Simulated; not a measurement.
# SiO2 (P3_121): band structure with PBEsol

Aim: the band structure of SiO2 with PBEsol.

Everything below comes from runs of the program. Logs are shortened: lines on timing, memory, paths and dates and some standing lists are left out, and cuts for length are marked.

## (1) Starting point

The structure is trigonal, space group P3_121 (No. 152). The conventional cell has a = 4.915 Å, b = 4.915 Å, c = 5.431 Å, α = 90.00°, β = 90.00°, γ = 120.00°. Around Si (site symmetry 2) lie 4 O at 1.61 to 1.62 Å. Around O (site symmetry 1) lie 2 Si at 1.61 to 1.62 Å.

The cell comes from a database or a generator and needn't be the stable form of this composition.

## (2) Band structure, PBEsol

Contents of input.yaml:

```yaml
crystal:
  lattice:
    - [4.9149661767, 0.0, 0.0]
    - [-2.4574830884, 4.2564855678, 0.0]
    - [0.0, 0.0, 5.43130114]
  atoms:
    - { symbol: Si, position: [0.46891141, 0.0, 0.3333333333] }
    - { symbol: Si, position: [0.0, 0.46891141, 0.6666666667] }
    - { symbol: Si, position: [0.53108859, 0.53108859, 0.0] }
    - { symbol: O, position: [0.85582882, 0.58660571, 0.8817756867] }
    - { symbol: O, position: [0.73077689, 0.14417118, 0.5484423533] }
    - { symbol: O, position: [0.41339429, 0.26922311, 0.21510902] }
    - { symbol: O, position: [0.14417118, 0.73077689, 0.4515576467] }
    - { symbol: O, position: [0.58660571, 0.85582882, 0.1182243133] }
    - { symbol: O, position: [0.26922311, 0.41339429, 0.78489098] }
hamiltonian:
  xc: pbesol
  pseudopotentials: { kind: paw }
kpoints:
  mp_grid: { grid: [6, 6, 5] }
  band_path:
    path:
      - [[0.0, 0.0, 0.0], [0.5, 0.0, 0.0], [0.3333333333, 0.3333333333, 0.0], [0.0, 0.0, 0.0], [0.0, 0.0, 0.5], [0.5, 0.0, 0.5], [0.3333333333, 0.3333333333, 0.5], [0.0, 0.0, 0.5]]
      - [[0.5, 0.0, 0.5], [0.5, 0.0, 0.0]]
      - [[0.3333333333, 0.3333333333, 0.0], [0.3333333333, 0.3333333333, 0.5]]
    npoints: 10
scf:
  occupations: { method: fermi_dirac, width: 0.05 }
  n_extra_bands: 22
output:
  forces: true
  stress: true
  eigenvalues: true
  fatbands: false
```

Potentials or basis: built-in PAW.

Run with:

```sh
> dft run input.yaml --threads 4 --pin off --max-ram 11264MiB --backend cpu --events-out ev --progress --plain --runs-dir out
```

Output:

```text
Warning: RAYON_NUM_THREADS=4 ignored (pool sized by the plan → 4); use --threads N
scf.n_extra_bands = 22 over 24 filled bands (N_el = 48.0): the run solves 46 bands
Engine: dft, aarch64-unknown-linux-gnu
Pseudopotentials: kind: paw
Pseudopotential: Si, paw, valence charge 4, recommended cutoff 420 eV (normal), Si.paw
Pseudopotential: O, paw, valence charge 6, recommended cutoff 420 eV (normal), O.paw
Functional definition: PBEsol
  exchange = pbesol_x
  correlation = pbesol_c
Crystal: 9 atoms, lattice volume = 113.625 Å³
Basis set: ecut = 420 eV, 2209 PW (Γ), exchange–correlation on 72×72×80 points (8 copies of the dense FFT grid, shifted against one another)
Bands: 46, of which v1, the nominal top of the filled ones, is band 24 counted from 1 (23 counted from 0)
Symmetry: 6 space group operations
Space group: P3121 (ITA 152), of the structure as read, at distance tolerance 4.8e-5 Å
k-points: 27 of 180 (time reversal used)
Non-local potential: Si, projectors of the file, l = 0: 2, l = 1: 2, l = 2: 2
Non-local potential: O, projectors of the file, l = 0: 2, l = 1: 2, l = 2: 1
PAW form: soft (Blöchl's): semilocal exchange-correlation on the pseudo side does not see the compensation charge
PAW frozen core: Si, regenerated for the run's functional, and the local potential with it (the file was generated under x = pbe(κ = 0.804, μ = 0.2195149727645171), c = pbe(β = 0.06672455060314922))
PAW frozen core: O, regenerated for the run's functional, and the local potential with it (the file was generated under x = pbe(κ = 0.804, μ = 0.2195149727645171), c = pbe(β = 0.06672455060314922))
PAW one-centre angular grid: Si, 110 points (default); XC on 64 Gauss nodes
PAW one-centre angular grid: O, 110 points (default); XC on 64 Gauss nodes
Initial density: superposition of atomic densities (neutral atoms: chi_scale 0, normalization atom), corrected by the library's trained network
Initial wavefunctions: pseudopotential atomic-orbital guess
Functional: x = pbesol(κ = 0.804, μ = 0.12345679012345678), c = pbesol(β = 0.046)
SCF iter   1: F=—  HF=-5239.863685 eV  |F-HF|=—  |Δ(HF+E_count)|=         —  Δρ=1.22e-2  dr2=1.29e-1  ethr=1.77e-3  ⟨swp⟩=6.0  Hψ=6498  notcnv=0  defer=227
preconditioner: auto → Resta (q_TF=auto, 2.363 Å⁻¹)  ε∞=2.5  [insulator: Δε(μ)=5.714 eV  Ē_g=19.674 eV  σ=0.050 eV  W_gap=1.00  n_scr=22 (ndim 8)  ℏωp=24.1 eV  f_vac=0.113  D(μ)=0.00/eV (n_scr^D=0)  ε∞_Penn≈2.5]
SCF iter   2: F=—  HF=-5239.827710 eV  |F-HF|=—  |Δ(HF+E_count)|=   3.60e-2  Δρ=1.94e-3  dr2=1.53e-3  ethr=2.70e-4  ⟨swp⟩=3.0  Hψ=2262  notcnv=0  defer=419
SCF iter   3: F=—  HF=-5239.827777 eV  |F-HF|=—  |Δ(HF+E_count)|=   6.72e-5  Δρ=7.41e-4  dr2=3.85e-4  ethr=3.19e-6  ⟨swp⟩=2.0  Hψ=1294  notcnv=0  defer=419
SCF iter   4: F=—  HF=-5239.828021 eV  |F-HF|=—  |Δ(HF+E_count)|=   2.44e-4  Δρ=9.62e-5  dr2=1.14e-5  ethr=8.03e-7  ⟨swp⟩=3.0  Hψ=1527  notcnv=0  defer=419
SCF iter   5: F=—  HF=-5239.828031 eV  |F-HF|=—  |Δ(HF+E_count)|=   9.38e-6  Δρ=1.44e-5  dr2=2.70e-7  ethr=2.38e-8  ⟨swp⟩=2.0  Hψ=1241  notcnv=0  defer=419
SCF iter   6: F=-5239.828032 eV  HF=-5239.828032 eV  |F-HF|=2.51e-8  |Δ(HF+E_count)|=   8.58e-7  Δρ=4.68e-6  dr2=1.62e-8  ethr=2.08e-10  ⟨swp⟩=13.6  Hψ=7840  notcnv=0
SCF 1 converged in 6 iterations: F = -5239.828032 eV  dr2 = 1.62e-8
NSCF: frozen V_eff on 93 k-points
SCF converged after 6 iterations
Free energy (F): -5239.828032 eV
Harris-Foulkes:  -5239.828032 eV  (|F-HF|=2.51e-8)
Internal energy: -5239.828032 eV  (E = F + TS)
E sigma→0 (E₀):  -5239.828032 eV
Fermi energy:    5.408654 eV
--- Per-component energies (eV) ---
  E_band       = -210.347762
  E_kinetic    = 1204.934468
  E_local      = -2945.936714  (includes V_loc(G=0)·N_el)
  E_nonlocal   = 363.700437
  E_hartree    = 1051.822251
  E_xc         = -605.186573
  E_vxc        = -706.685871  (∫ρ·V_xc dr)
  E_paw        = -2418.102373  (= ΣΔE_a)
  E_vpaw       = -230.017743  (= ΣTr[D̂ρ^β])
  E_aug_tail   = 0.015599  (compensation charges beyond the density's cutoff)
  E_ewald      = -1891.381536
  E_core_change = 0.306409  (= ΣΔE_core)
  E_smearing   = -0.000000  (= −TS)
  E_closure    = -0.000000  (closes the sum)
  Σ components = -5239.828032   (vs F -5239.828032, Δ=0.00e0)
--- Forces (eV/Å), atoms counted from 1 ---
  atom   1  Si     0.02705172     0.00000000     0.00000000
  atom   2  Si    -0.01352586     0.02342748    -0.00000000
  atom   3  Si    -0.01352586    -0.02342748     0.00000000
  atom   4  O      0.05822664     0.14545400     0.08910634
  atom   5  O      0.09685354    -0.12315275     0.08910634
  atom   6  O     -0.15508018    -0.02230125     0.08910634
  atom   7  O     -0.15508018     0.02230125    -0.08910634
  atom   8  O      0.09685354     0.12315275    -0.08910634
  atom   9  O      0.05822664    -0.14545400    -0.08910634
  max |Σ_I F_I| component: 5.55e-17 eV/Å
--- Stress (GPa, compression-positive) ---
        2.688490       0.000000       0.000000
        0.000000       2.688490      -0.000000
        0.000000      -0.000000       2.395880
  P = ⅓ Tr σ = 2.5910 GPa (25.910 kbar)
--- Band table (eV; the first three rows and the last of 27) ---
  k-point 0: bands = ["-16.9178", "-15.3824", "-15.3824", "-14.7174", "-14.6898", "-14.6898", "-5.8203", "-5.8203", "-3.0158", "-2.9680", "-2.8011", "-2.8011", "-0.5450", "-0.5450", "-0.2823", "-0.0542", "0.9332", "0.9332", "0.9598", "1.4010", "1.4010", "1.7165", "2.1024", "2.1024", "8.2367", "11.5443", "11.5443", "12.0170", "12.0170", "13.2257", "13.9123", "14.4858", "14.8671", "14.8671", "15.5368", "15.5368", "16.3250", "17.1620", "17.1787", "17.1787", "17.2769", "17.2769", "18.8660", "18.8660", "20.1023", "20.7736"]
  k-point 1: bands = ["-16.8393", "-15.8305", "-14.9993", "-14.7167", "-14.7016", "-14.6769", "-6.4871", "-5.0000", "-3.1705", "-3.0436", "-3.0081", "-2.4961", "-0.6321", "-0.3520", "-0.2317", "0.0828", "0.7437", "0.8567", "0.9179", "1.0349", "1.3814", "1.8163", "2.1444", "2.2898", "8.6326", "11.3699", "11.5629", "11.6441", "12.3446", "13.1809", "13.4844", "14.5100", "14.5646", "14.8101", "15.3877", "15.9371", "16.1544", "16.6695", "17.1824", "17.4236", "17.5100", "17.6924", "18.3894", "19.4479", "19.9436", "19.9826"]
  k-point 2: bands = ["-16.6120", "-16.2613", "-14.7736", "-14.7143", "-14.7097", "-14.6682", "-6.8636", "-4.1891", "-3.5496", "-3.1628", "-3.1341", "-2.2552", "-0.4740", "-0.2534", "-0.1952", "0.3044", "0.4974", "0.5727", "0.7124", "0.8844", "1.2316", "2.0613", "2.2856", "2.2986", "9.6120", "10.7546", "11.3238", "11.6412", "12.3532", "12.8235", "13.6960", "14.0656", "14.0724", "15.1449", "15.3209", "15.9784", "16.1547", "16.3248", "16.8503", "17.7328", "17.7955", "17.9850", "18.3509", "19.4272", "19.9957", "20.0176"]
  k-point 26: bands = ["-16.3195", "-15.8008", "-15.5814", "-14.8085", "-14.7671", "-14.7369", "-5.5084", "-5.0207", "-4.1236", "-2.8222", "-2.5785", "-2.5545", "-0.8699", "-0.4234", "-0.4005", "0.4258", "0.4553", "0.4941", "1.3353", "1.3356", "1.5090", "1.7365", "1.7797", "1.9738", "11.2116", "11.8290", "12.0204", "12.3182", "12.4439", "12.5062", "13.2413", "13.3641", "13.8667", "13.9007", "14.1712", "14.4386", "15.7841", "16.2858", "16.9261", "18.2097", "18.5698", "19.1401", "19.1892", "19.5258", "20.0052", "20.1456"]
```

Wall time 13 s (4 threads of Arm Neoverse V1, shared host); peak memory 0.53 GiB.

Results:

- Free energy: -5239.8280 eV
- Pressure: 2.6 GPa
- Largest force: 0.180 eV/Å
- Band gap on the k mesh: 5.83 eV, indirect (least direct gap 6.13 eV)
- Band gap along the path: 5.83 eV, indirect (least direct gap 6.11 eV)

Forces on the atoms (eV/Å):
```
Si   0.027  0.000  0.000
Si  -0.014  0.023  0.000
Si  -0.014 -0.023  0.000
O    0.058  0.145  0.089
O    0.097 -0.123  0.089
O   -0.155 -0.022  0.089
O   -0.155  0.022 -0.089
O    0.097  0.123 -0.089
O    0.058 -0.145 -0.089
```

Stress tensor (GPa, compression positive):
```
2.69 0.00 0.00
0.00 2.69 0.00
0.00 0.00 2.40
```

Levels at the corners of the path, in eV from the valence-band top:
| point | band 21 | band 22 | band 23 | band 24 | band 25 | band 26 | band 27 | band 28 |
| --- | --- | --- | --- | --- | --- | --- | --- | --- |
| Γ | -1.01 | -0.69 | -0.31 | -0.31 | 5.83 | 9.13 | 9.13 | 9.61 |
| M | -1.02 | -0.77 | -0.27 | -0.04 | 8.09 | 8.84 | 9.52 | 9.55 |
| K | -1.21 | -0.44 | -0.44 | 0.00 | 8.75 | 8.75 | 9.25 | 10.24 |
| Γ | -1.01 | -0.69 | -0.31 | -0.31 | 5.83 | 9.13 | 9.13 | 9.61 |
| A | -1.20 | -0.22 | -0.22 | -0.09 | 7.78 | 7.78 | 8.87 | 9.54 |
| L | -0.88 | -0.85 | -0.60 | -0.18 | 8.73 | 9.21 | 9.50 | 9.67 |
| H | -0.94 | -0.76 | -0.58 | -0.58 | 8.82 | 9.61 | 9.61 | 9.92 |
| A | -1.20 | -0.22 | -0.22 | -0.09 | 7.78 | 7.78 | 8.87 | 9.54 |
| L | -0.88 | -0.85 | -0.60 | -0.18 | 8.73 | 9.21 | 9.50 | 9.67 |
| M | -1.02 | -0.77 | -0.27 | -0.04 | 8.09 | 8.84 | 9.52 | 9.55 |
| K | -1.21 | -0.44 | -0.44 | 0.00 | 8.75 | 8.75 | 9.25 | 10.24 |
| H | -0.94 | -0.76 | -0.58 | -0.58 | 8.82 | 9.61 | 9.61 | 9.92 |

Caveat: the pressure holds a Pulay correction of +0.6 GPa for the finite cutoff; the PAW data sets come from PBE, with cores solved anew for the run's functional, which leaves a small shift of forces and pressure.
